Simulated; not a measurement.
## Sn2Pt: do energies and stresses tell the same story?

Method: DFT r2SCAN, scalar-relativistic, plane waves, PAW.

Plane waves to 500 eV, a k mesh through Γ of 12×12×12 on the computed 3-atom cell and Gaussian smearing (0.10 eV); no spin polarisation.

Relaxed cell: Fm-3m, a = 6.480 Å, b = 6.480 Å, c = 6.480 Å, α = 90.00°, β = 90.00°, γ = 90.00°, 3 atoms in the primitive cell. Whether it is the stable form of this composition wasn't checked.

Energies at zero smearing and pressures from the stress tensor, at volumes with shape and atoms relaxed:
```json
{"V (Å³/atom)": "19.957", "E − E(first) (meV/atom)": "0.00", "P (GPa)": "18.75"}
{"V (Å³/atom)": "20.638", "E − E(first) (meV/atom)": "-66.08", "P (GPa)": "12.65"}
{"V (Å³/atom)": "21.318", "E − E(first) (meV/atom)": "-108.60", "P (GPa)": "7.61"}
{"V (Å³/atom)": "21.998", "E − E(first) (meV/atom)": "-131.63", "P (GPa)": "3.44"}
{"V (Å³/atom)": "22.679", "E − E(first) (meV/atom)": "-138.70", "P (GPa)": "-0.01"}
{"V (Å³/atom)": "23.359", "E − E(first) (meV/atom)": "-132.46", "P (GPa)": "-2.89"}
{"V (Å³/atom)": "24.040", "E − E(first) (meV/atom)": "-114.82", "P (GPa)": "-5.31"}
{"V (Å³/atom)": "24.947", "E − E(first) (meV/atom)": "-76.96", "P (GPa)": "-7.85"}
```

Task: Check P = −dE/dV between neighbouring volumes, and get the bulk modulus from the pressures alone.

Result: With 1 eV/Å³ = 160.2 GPa:
```csv
middle V (Å³/atom),−ΔE/ΔV (GPa),mean P (GPa)
20.298,15.561,15.703
20.978,10.013,10.133
21.658,5.424,5.527
22.339,1.664,1.717
23.019,-1.469,-1.451
23.699,-4.154,-4.102
24.493,-6.688,-6.580
```

The two differ by 0.14 GPa at most. The mean of two end pressures misses the average over a step by about ΔV² P″/12, up to 0.10 GPa here; with that taken off 0.05 GPa remains. The stress is the derivative of the free energy, not of the energy at zero smearing, and with free energies 0.01 GPa remains. Around V = 22.679 Å³/atom, the two neighbours give B = −V ΔP/ΔV = 22.679 × 6.34 / 1.361 = 105.6 GPa, against B0 = 105.5 GPa from the Birch–Murnaghan fit of the energies.

Spin–orbit coupling is left out, which can shift energies with elements as heavy as these.

Wall-clock times with 3 atoms in the input, where recorded: r2SCAN single point (8 runs), 15 to 81 s each on one thread of virtual AMD Turin (Zen 5); r2SCAN cell relaxation, 86 s on one thread of Arm Neoverse V2. Launch command: `dft run input.yaml --threads 1 --pin off --max-ram 2560MiB --backend cpu --events-out ev --progress --plain --runs-dir out`. This isn't a like-for-like benchmark. The hosts were shared with other jobs. The program was a development build.
